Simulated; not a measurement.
# PbS: gradients before and after relaxing the atoms

Start: a Materials Project structure (computed, not necessarily an observed phase).

Space group Pnma (No. 62); a = 12.0278, b = 4.2250, c = 4.2750 Å.

| site | Wyckoff | site symmetry | x | y | z |
| --- | --- | --- | --- | --- | --- |
| Pb | 4c | .m. | 0.8713 | 0.2500 | 0.1649 |
| S | 4c | .m. | 0.6436 | 0.2500 | 0.1079 |

One atom of each set is listed.

Computed with an electronic-structure code: DFT, r2SCAN, plane waves and PAW, scalar-relativistic, 500 eV cutoff, Γ-centred 3×8×8 k-points, Fermi–Dirac smearing 0.01 eV.

The largest force at the start is 0.024 eV/Å. Relaxing the ions at fixed cell moves them by 0.642 Å at most (atom 5, S) and 0.516 Å rms. End positions:

Pb (0.8747, 0.2500, 0.2457)
S (0.6258, 0.2500, 0.2496)

| site | moved (Å) | first shell before | first shell after | V_zz before (10²¹ V/m²) | η before |
| --- | --- | --- | --- | --- | --- |
| Pb | 0.348 | 6 S at 2.75–3.42 Å | 6 S at 2.99–3.02 Å | -12.09 | 0.19 |
| S | 0.642 | 6 Pb at 2.75–3.42 Å | 6 Pb at 2.99–3.02 Å | -1.33 | 0.04 |

Problem. What are V_zz and η after the relaxation?

Solution. 

```json
{"site": "Pb", "V_zz after": "-0.33", "η after": "0.17", "change of V_zz": "–"}
{"site": "S", "V_zz after": "0.22", "η after": "0.60", "change of V_zz": "+1.55"}
```

The largest change of V_zz along a kept axis is on S, from -1.33 to 0.22. The whole tensor moves most on Pb, by 12.23 along its most changed direction. Where |V_zz| stays above 0.1 and the axes keep their order, η moves most on S, from 0.04 to 0.60. V_zz changes sign on S (axis turned by 21°). On Pb the largest principal value lies along another axis in the second run, so the two V_zz can't be compared directly.

Before: Spin–orbit coupling is left out, which by the program's warning shifts gradients at and beside heavy atoms such as Pb by some per cent, and by up to a factor of two.
After: Spin–orbit coupling is left out, which by the program's warning shifts gradients at and beside heavy atoms such as Pb by some per cent, and by up to a factor of two. With a gap of 0.7 eV on this mesh, small gradients can still move by 0.1 × 10²¹ V/m² or more as the k-mesh gets denser.

Timing: of two timed runs behind this (inputs of 8 atoms), the shorter took 3.2 min of wall time and the longer 28 min, on one thread of Arm Neoverse N1. Launch command: `dft run input.yaml --threads 1 --pin off --max-ram 3072MiB --backend cpu --events-out ev --progress --plain --runs-dir out`. The hosts were shared, and the program was a development build.
